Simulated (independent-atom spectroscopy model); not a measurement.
## Cr₃Te₄: electron backscattering and penetration

Material: Cr₃Te₄, density 6.296 g/cm³ (from a DFT-relaxed cell). Simulated by single-scattering Monte Carlo in a thick homogeneous target (6000 tracks per energy, so values carry statistical noise): Dirac partial-wave elastic cross sections of free atoms and continuous slowing down by the Joy-Luo formula, without straggling or secondary electrons. Tracks are followed down to 3 % of the beam energy or 100 eV, whichever is larger.

Beam tilt 60° from the normal.

```
beam (keV)  backscatter coefficient  mean exit energy / beam energy  depth holding 99 % of tracks (nm)  median deposition depth (nm)  radius holding 90 % of exits (nm)
         5                     0.54                            0.77                                160                            38                                 93
        10                     0.56                            0.79                                470                           120                                270
        25                     0.56                            0.81                               2100                           540                               1200
```

Run: 0.90 s of CPU time on 1 thread of Intel(R) Xeon(R) Processor @ 2.60GHz (shared host), peak memory 0.87 GiB.
